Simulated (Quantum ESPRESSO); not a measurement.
## CuPd under changes of volume

One of the cells (13.408 Å³/atom); the others are scaled copies at fixed shape and fractional positions:

```
Pd Cu
1.0
     1.35458    0.78207    4.21895
    -1.35458    0.78207    4.21895
     0.00000   -1.56413    4.21895
Pd Cu
1 1
Direct
  0.50000 0.50000 0.50000
  0.00000 0.00000 0.00000
```

The cell comes from a database or a generator and needn't be the stable form of this composition.

```yaml
Program: Quantum ESPRESSO 7.5
Functional: LDA
Potentials_or_basis: GBRV 1.5 LDA
Cutoff: 762 eV
Density_cutoff: 6095 eV
k_mesh: 11 × 11 × 11
Occupations: fermi-dirac, width 0.05 eV
Spin: no spin polarisation
```

```csv
volume (Å³/atom),energy over the lowest point (meV/atom),pressure (GPa)
12.604,0.40,2.3
12.872,0.00,-2.2
13.140,6.53,-6.0
13.408,19.11,-9.4
13.676,?,?
13.945,59.58,-14.9
14.213,86.18,-17.2
```

Q: What does the run at 13.676 Å³/atom give?

A: Energy over the lowest point 37.02 meV/atom; pressure -12.4 GPa.

Worked out: A Birch-Murnaghan fit of order 3 (a polynomial in V^(-2/3)) to the other rows has its minimum at 12.75 Å³/atom with B0 = V·E''(V) = 208 GPa and B' = 5.3 at fixed shape and positions, which overstates the stiffness. It gives 36.98 meV/atom at 13.676 Å³/atom, against the run's 37.02, and -dE/dV = -12.1 GPa, against -12.4.

Energies are extrapolated to zero smearing.

Timing: 7 timed runs behind this (LDA single point; inputs of 2 atoms) took 66 s to 1.8 min of wall time each (median 1.7 min), on 2 MPI ranks of AMD EPYC 7R43 (Zen 3). Launch command: `OMP_NUM_THREADS=1 mpirun -n 2 pw.x -nk 2 -in pw.in > pw.out`. The hosts were shared with other jobs.
